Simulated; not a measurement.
# Na3Bi: the cost of one run

Program: an electronic-structure code. Level of theory: DFT PBEsol, scalar-relativistic, plane waves, PAW. These are calculated values, not measurements.

The COD entry's cell or inner coordinates are ideal or old and differ from later refinements, so a difference from it is no clean test against experiment.

### 1 The structure to begin with

The structure is hexagonal, space group P6_3/mmc (No. 194). Conventional cell: a = 5.448 Å, b = 5.448 Å, c = 9.655 Å, α = 90.00°, β = 90.00°, γ = 120.00°. Around Na (site symmetry -6m2) lie 3 Bi at 3.15 Å and 6 Na at 3.53 Å. Around Na (site symmetry 3m) lie 4 Bi at 3.22 to 3.53 Å and 7 Na at 3.22 to 3.53 Å. Bi (site symmetry -6m2) has 11 Na at 3.15 to 3.53 Å as nearest neighbours.

As a file:

```cif
data_structure
_symmetry_space_group_name_H-M 'P6_3/mmc'
_symmetry_Int_Tables_number 194
_cell_length_a 5.4480
_cell_length_b 5.4480
_cell_length_c 9.6550
_cell_angle_alpha 90.000
_cell_angle_beta 90.000
_cell_angle_gamma 120.000
_cell_volume 248.17
loop_
_atom_site_label
_atom_site_type_symbol
_atom_site_symmetry_multiplicity
_atom_site_Wyckoff_symbol
_atom_site_fract_x
_atom_site_fract_y
_atom_site_fract_z
_atom_site_occupancy
Na1 Na 2 b 0.00000 0.00000 0.25000 1
Na2 Na 4 f 0.33333 0.66667 0.58300 1
Bi1 Bi 2 c 0.33333 0.66667 0.25000 1
```

The structure comes from the Crystallography Open Database.

(A quick probe on a coarse mesh, which set the mesh and smearing, is not shown.)

### 3 Full relaxation

File input.yaml:

```yaml
crystal:
  lattice:
    - [5.448, 0.0, 0.0]
    - [-2.724, 4.7181063998, 0.0]
    - [0.0, 0.0, 9.655]
  atoms:
    - { symbol: Na, position: [0.0, 0.0, 0.25] }
    - { symbol: Na, position: [0.0, 0.0, 0.75] }
    - { symbol: Na, position: [0.3333333333, 0.6666666667, 0.583] }
    - { symbol: Na, position: [0.6666666667, 0.3333333333, 0.083] }
    - { symbol: Na, position: [0.3333333333, 0.6666666667, 0.917] }
    - { symbol: Na, position: [0.6666666667, 0.3333333333, 0.417] }
    - { symbol: Bi, position: [0.3333333333, 0.6666666667, 0.25] }
    - { symbol: Bi, position: [0.6666666667, 0.3333333333, 0.75] }
basis:
  ecutwfc: 420
kpoints:
  mp_grid: { grid: [9, 9, 4] }
hamiltonian:
  xc: pbesol
scf:
  occupations: { method: gaussian, width: 0.1 }
output:
  forces: true
  stress: true
  eigenvalues: true
relax:
  adjacent_minimum: "off"
  f_tol: 0.005
  max_steps: 80
  cell: { stress_tol: 0.05 }
```

Command:

```console
$ dft run input.yaml --threads 1 --pin off --max-ram 2560MiB --backend cpu --events-out ev --progress --plain --runs-dir out
```

What time and memory should one allow on 1 thread of Intel Xeon 6975P-C (Granite Rapids), shared host?

About 42 s, with a peak of 0.72 GiB.
